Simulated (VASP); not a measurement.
Runs of VASP 6.6.1 on TaP. The structure is tetragonal, space group I4_1md (No. 109). Conventional cell: a = 3.325 Å, b = 3.325 Å, c = 11.401 Å, α = 90.00°, β = 90.00°, γ = 90.00°. Ta (site symmetry 2mm) has 6 P at 2.53 to 2.54 Å as nearest neighbours. Around P (site symmetry 2mm) lie 6 Ta at 2.53 to 2.54 Å. The cell is a database's computed one.

| task | level | potentials or basis | spin | cell | k mesh | cutoff (eV) | mesh quality | gap on the mesh (eV) | pressure (GPa) | relaxed volume (Å³/atom) | largest force (eV/Å) |
| --- | --- | --- | --- | --- | --- | --- | --- | --- | --- | --- | --- |
| relaxation of cell and atoms | LDA | VASP PAW LDA potentials, release 64 (Ta_pv, P) | off | relaxed | 11 × 11 × 11 | 600 | not flagged | none | 0.0 | 15.22 | - |
| relaxation of cell and atoms | PBEsol+D4 | VASP PAW PBE potentials, release 64 (Ta_pv, P) | off | relaxed | 11 × 11 × 11 | 600 | not flagged | none | -0.1 | (a) | 0.01 |
| relaxation of cell and atoms | PBEsol+rVV10 | VASP PAW PBE potentials, release 64 (Ta_pv, P) | off | relaxed | 11 × 11 × 11 | 600 | not flagged | none | 0.0 | 15.44 | - |
| band structure | PBEsol | VASP PAW PBE potentials, release 64 (Ta_pv, P) | off | as given | 11 × 11 × 11 | 520 | not flagged | - | -3.8 | - | 0.01 |

Alike in all rows: smearing fermi-dirac 0.05 eV.

Fill in the values left out.

(a) 15.31.

Caveats: the PAW data sets were made with another functional, which shifts forces and pressure a little (some runs); pairwise dispersion overbinds metals, which lowers pressure and volume (some runs); spin-orbit coupling is left out, which moves the levels of the heavy elements (some runs).

A k mesh can miss the band edges, and the runs leave out spin-orbit coupling on Ta.

A gap of «none» marks a metal or a gap under the smearing width.

Runs at the PBE level aren't shown here.

Timing: 4 timed runs behind this (inputs of 4 atoms) took 6.3 to 38 min of wall time each, on one MPI rank of Intel Xeon 6975P-C (Granite Rapids) or Intel Xeon Platinum 8488C (Sapphire Rapids). Of these: PBEsol band structure, 6.3 min; PBEsol+D4 cell relaxation, 17 min; LDA cell relaxation, 38 min. Launch command: `mpirun -np 1 vasp_std > vasp.out`. The times give a sense of scale, and aren't a controlled comparison. The hosts were shared with other jobs.
